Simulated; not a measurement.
## Relaxation: YbSi$_{2}$Ni$_{2}$

Run with:

```bash
dft run input.yaml --threads 1 --pin off --max-ram 2560MiB --backend cpu --events-out ev --progress --plain --runs-dir out
```

The input file (plane waves):

```yaml
crystal:
  lattice:
    - [-1.92955703, 1.92955703, 4.70663487]
    - [1.92955703, -1.92955703, 4.70663487]
    - [1.92955703, 1.92955703, -4.70663487]
  atoms:
    - { symbol: Ni, position: [0.75, 0.25, 0.5] }
    - { symbol: Ni, position: [0.25, 0.75, 0.5] }
    - { symbol: Si, position: [0.375, 0.375, 0.0] }
    - { symbol: Si, position: [0.625, 0.625, 0.0] }
    - { symbol: Yb, position: [0.0, 0.0, 0.0] }
kpoints:
  mp_grid: { grid: [7, 7, 7], shift: [0, 0, 0] }
magnetization:
  spin_polarized: true
scf:
  occupations: { method: fermi_dirac, width: 0.056 }
  max_iter: 100
hamiltonian:
  pseudopotentials: { kind: paw }
  xc: pbe
basis:
  ecutwfc: 420
output:
  forces: true
  stress: true
  eigenvalues: true
relax:
  max_steps: 30
  cell: {}
  f_tol: 1.0e-09
```

Origin of the cell: a database entry, scaled a little.

Output (shortened):

```
The last accepted step is kept in <dir> (removed where the run ends without a failure and the disk answers)
band count auto-derived: 42 (N_el = 68.0; filled up to band 34; 41 by the electrons, moments and atoms)
Pseudopotentials: kind: paw
Pseudopotential: Ni, paw, valence charge 18, recommended cutoff 420 eV (normal), Ni.paw
Pseudopotential: Si, paw, valence charge 4, recommended cutoff 420 eV (normal), Si.paw
Pseudopotential: Yb, paw, valence charge 24, recommended cutoff 420 eV (normal), Yb.paw
Functional definition: PBE
  exchange = pbe_x(kappa = kappa, mu = beta*pi^2/3)
  correlation = pbe_c(beta = beta)
Crystal: 5 atoms, lattice volume = 70.095 Å³
Basis set: ecut = 420 eV, 1371 PW (Γ), exchange–correlation on 80×80×80 points (8 copies of the dense FFT grid, shifted against one another)
Bands: 42, of which v1, the nominal top of the filled ones, is band 34 counted from 1 (33 counted from 0)
[… 9 lines left out …]
Initial density: superposition of atomic densities (chi_scale 0.1, normalization cell, long waves kept (reshape's long-wave potential 0.00 eV rms))
Functional: x = pbe(κ = 0.804, μ = 0.219515), c = pbe(β = 0.066725)
SCF iter   1: F=—  HF=-26756.019849 eV  Δρ=2.31e-1  dr2=1.63e2  dr2_m=0.00e0  M=0.000 μB ∫|m|=0.000 μB  defer=3
SCF iter   2: F=—  HF=-26778.540087 eV  Δρ=1.57e-1  dr2=4.98e1  dr2_m=0.00e0  M=0.000 μB ∫|m|=0.000 μB  defer=40
SCF iter   3: F=—  HF=-26756.496640 eV  Δρ=7.85e-2  dr2=1.24e1  dr2_m=0.00e0  M=0.000 μB ∫|m|=0.000 μB  defer=66
SCF iter   4: F=—  HF=-26750.164677 eV  Δρ=6.17e-2  dr2=7.15e0  dr2_m=0.00e0  M=0.000 μB ∫|m|=0.000 μB  defer=67
[… 31 lines left out …]
SCF iter  36: F=—  HF=-26749.646564 eV  Δρ=4.65e-5  dr2=5.33e-6  dr2_m=0.00e0  M=0.000 μB ∫|m|=0.000 μB  defer=57
SCF iter  37: F=—  HF=-26749.646563 eV  Δρ=2.08e-5  dr2=1.30e-6  dr2_m=0.00e0  M=0.000 μB ∫|m|=0.000 μB  defer=57
SCF iter  38: F=—  HF=-26749.646563 eV  Δρ=9.79e-6  dr2=2.90e-7  dr2_m=0.00e0  M=0.000 μB ∫|m|=0.000 μB  defer=57
SCF iter  39: F=-26749.646563 eV  HF=-26749.646563 eV  Δρ=2.92e-6  dr2=2.42e-8  dr2_m=0.00e0  M=0.000 μB ∫|m|=0.000 μB
relax step   1: F+E_penalty+E_count = -26749.646563 eV  Δ(F+E_penalty+E_count) = +0.000e0 eV  max|allowed force component| = 1.997e-2 eV/Å  Δτ_max = 0.0000 Å  P = +9.497 GPa  Ω = 70.095 Å³  ( […]
relax step   2: F+E_penalty+E_count = -26749.772392 eV  Δ(F+E_penalty+E_count) = -1.258e-1 eV  max|allowed force component| = 4.166e-2 eV/Å  Δτ_max = 0.0173 Å  P = +2.454 GPa  Ω = 73.600 Å³ […]
relax step   3: F+E_penalty+E_count = -26749.782531 eV  Δ(F+E_penalty+E_count) = -1.014e-2 eV  max|allowed force component| = 1.948e-2 eV/Å  Δτ_max = 0.0047 Å  P = +0.284 GPa  Ω = 74.870 Å³ […]
[… 25 lines left out …]
relax step  29: F+E_penalty+E_count = -26749.782644 eV  Δ(F+E_penalty+E_count) = +2.201e-9 eV  max|allowed force component| = 5.744e-7 eV/Å  Δτ_max = 0.0000 Å  P = +0.000 GPa  Ω = 75.031 Å³ […]
relax step  30: F+E_penalty+E_count = -26749.782644 eV  Δ(F+E_penalty+E_count) = +1.168e-9 eV  max|allowed force component| = 3.464e-7 eV/Å  Δτ_max = 0.0000 Å  P = +0.000 GPa  Ω = 75.031 Å³ […]
Error: variable-cell relaxation did not converge after 30 steps: max|allowed force component| = 9.86e-7 eV/Å (threshold 1.0e-9), largest principal stress residual = 2.57e-5 GPa on the free part of the cell (threshold 5.0e-2). […]
SCF 31 converged in 2 iterations: F = -26749.782644 eV  dr2 = 4.85e-13
Step failed. What follows is not a result of the run: it is the report of the last solve that finished, which converged after 2 SCF iterations.
Magnetization: 0.0000 μB (34.0000 up, 34.0000 down)
Absolute magnetization: 0.0000 μB (∫|ρ↑−ρ↓|)
Spin contamination: 0.0000 ħ² per cell (⟨S²⟩ above its minimum at these occupations)
Per-site moments (μB) at R_I (Å): [(0.0, 0.949237), (0.0, 0.949237), (0.0, 0.949237), (0.0, 0.949237), (0.0, 1.258336)]
Free energy (F): -26749.782644 eV
Harris-Foulkes:  -26749.782644 eV  (|F-HF|=0.00e0)
[… 22 lines left out …]
  atom   3  Si     0.000000    -0.000000     0.000000
  atom   4  Si     0.000000    -0.000000    -0.000000
  atom   5  Yb    -0.000000     0.000000     0.000000
  max |Σ_I F_I| component: 6.77e-17 eV/Å
--- Stress (GPa, compression-positive) ---
       -0.042384       0.000000       0.000000
        0.000000      -0.042384       0.000000
        0.000000      -0.000000      -0.042407
  P = ⅓ Tr σ = -0.0424 GPa (-0.424 kbar)
End of that report.
this run last wrote the structure of step 26 to <dir>
```

Why did it fail?

It holds a force tolerance that can't be met: `relax.f_tol` typed as 1.0e-09. The calculation stopped without meeting its thresholds.

The run took 110 s on 1 thread of Intel(R) Xeon(R) 6975P-C (Granite Rapids), on a shared host, peak memory 0.57 GiB, from the program's own first density.
